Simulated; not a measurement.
**Li3VO4: the band gap up the ladder of functionals**

One table from this session's results is given with a row withheld; the runs are named, their logs left out.

Code: an electronic-structure code. PAW datasets, plane waves. Computed at 0 K without zero-point motion; spin polarisation is off.

## The cell

The cell was relaxed beforehand with r2SCAN.

It is orthorhombic, Pmn2_1 (No. 31); conventional cell a = 6.283 Å, b = 5.411 Å, c = 4.926 Å, 10.47 Å³ an atom. Around Li lie 4 O at 1.94–1.97 Å; around Li lie 4 O at 1.97–1.98 Å; around V lie 4 O at 1.71–1.72 Å; around O lie 1 V at 1.72 Å and 3 Li at 1.95–1.98 Å; around O lie 1 V at 1.71 Å and 3 Li at 1.94–1.97 Å.

Structure file:

```cif
data_structure
_symmetry_space_group_name_H-M 'Pmn2_1'
_symmetry_Int_Tables_number 31
_cell_length_a 6.2828
_cell_length_b 5.4112
_cell_length_c 4.9262
_cell_angle_alpha 90.000
_cell_angle_beta 90.000
_cell_angle_gamma 90.000
_cell_volume 167.48
loop_
_atom_site_label
_atom_site_type_symbol
_atom_site_symmetry_multiplicity
_atom_site_Wyckoff_symbol
_atom_site_fract_x
_atom_site_fract_y
_atom_site_fract_z
_atom_site_occupancy
Li1 Li 4 b 0.24758 0.66782 0.00969 1
Li2 Li 2 a 0.50000 0.16730 0.01009 1
V1 V 2 a 0.00000 0.16976 0.00108 1
O1 O 4 b 0.22475 0.31979 0.11093 1
O2 O 2 a 0.00000 0.17260 0.65410 1
O3 O 2 a 0.50000 0.13130 0.60927 1
```

Set-up of the first run:

Contents of input.yaml:

```yaml
crystal:
  lattice:
    - [6.2828395371, 0.0, 0.0]
    - [0.0, 5.4112335138, 0.0]
    - [0.0, 0.0, 4.9261825684]
  atoms:
    - { symbol: Li, position: [0.2475802521, 0.6678199056, 0.0096921142] }
    - { symbol: Li, position: [0.2524197479, 0.3321800944, 0.5096921142] }
    - { symbol: Li, position: [0.7475802521, 0.3321800944, 0.5096921142] }
    - { symbol: Li, position: [0.7524197479, 0.6678199056, 0.0096921142] }
    - { symbol: Li, position: [0.5, 0.167297317, 0.0100895325] }
    - { symbol: Li, position: [0.0, 0.832702683, 0.5100895325] }
    - { symbol: V, position: [0.0, 0.1697614991, 0.0010832146] }
    - { symbol: V, position: [0.5, 0.8302385009, 0.5010832146] }
    - { symbol: O, position: [0.2247460531, 0.3197922362, 0.1109342085] }
    - { symbol: O, position: [0.0, 0.1725985659, 0.654096066] }
    - { symbol: O, position: [0.7752539469, 0.3197922362, 0.1109342085] }
    - { symbol: O, position: [0.2752539469, 0.6802077638, 0.6109342085] }
    - { symbol: O, position: [0.7247460531, 0.6802077638, 0.6109342085] }
    - { symbol: O, position: [0.5, 0.1312985362, 0.6092745416] }
    - { symbol: O, position: [0.0, 0.8687014638, 0.1092745416] }
    - { symbol: O, position: [0.5, 0.8274014341, 0.154096066] }
kpoints:
  mp_grid: { grid: [4, 6, 6] }
  band_path:
    path:
      - [[0.0, 0.0, 0.0], [0.5, 6.045445588201e-34, -2.766986137817e-34], [0.5, 0.5, -1.375662041513e-18], [-1.03979308059e-50, 0.5, -1.375662041513e-18], [0.0, 0.0, 0.0], [-3.873354054974e-50, 6.849829310829e-36, 0.5], [0.5, 6.198923707067e-34, 0.5], [0.5, 0.5, 0.5], [-3.873354054974e-50, 0.5, 0.5], [-3.873354054974e-50, 6.849829310829e-36, 0.5]]
      - [[0.5, 6.045445588201e-34, -2.766986137817e-34], [0.5, 6.198923707067e-34, 0.5]]
      - [[-1.03979308059e-50, 0.5, -1.375662041513e-18], [-3.873354054974e-50, 0.5, 0.5]]
      - [[0.5, 0.5, -1.375662041513e-18], [0.5, 0.5, 0.5]]
    npoints: 10
hamiltonian:
  xc: pbe
scf:
  occupations: { method: fermi_dirac, width: 0.02 }
  n_extra_bands: 8
output:
  forces: true
  stress: true
  eigenvalues: true
  write_density: true
  write_potential: true
  elf: true
  volumetric_format: npy
```

Steps of the session up to this table: PBE bands along the symmetry lines; r2SCAN at the same geometry; HSE06 at the same geometry; Single point with PBE0.

One table of the session follows, with a row left open; its other results are not shown here.

```
 level  gap (eV)
   PBE      4.08
r2SCAN         ?
 HSE06      5.74
  PBE0      6.53
```

**Question.** Estimate the row for r2SCAN.

The run gave: gap (eV): 4.45. In the column «gap (eV)» it lies between PBE (4.08) and HSE06 (5.74).

Meshes: PBE 4×6×6, r2SCAN 4×6×6, HSE06 2×4×4, PBE0 2×4×4

What this shows: The gap runs from 4.08 eV (PBE) to 6.53 eV (PBE0). Against HSE06, PBE is short by 1.66 eV, at 71 % of it, and r2SCAN 77 %. PBE0 lies 0.78 eV above HSE06, which differs from it by screening the long-range exchange.

Caveats from the session: Warnings in the runs' records: stress scf threshold loose, stress exchange threshold loose.

Wall-clock times with 16 atoms in the input: PBE band structure, 6 s; r2SCAN single point, 6.9 s; HSE06 single point, 76 s; PBE0 single point, 2.7 min. They ran on one NVIDIA H100 GPU, with 2 threads of AMD EPYC 7R13 (Zen 3). Each time covers all that its run computed. The hosts were shared, so the times are rough. The program was a development build.
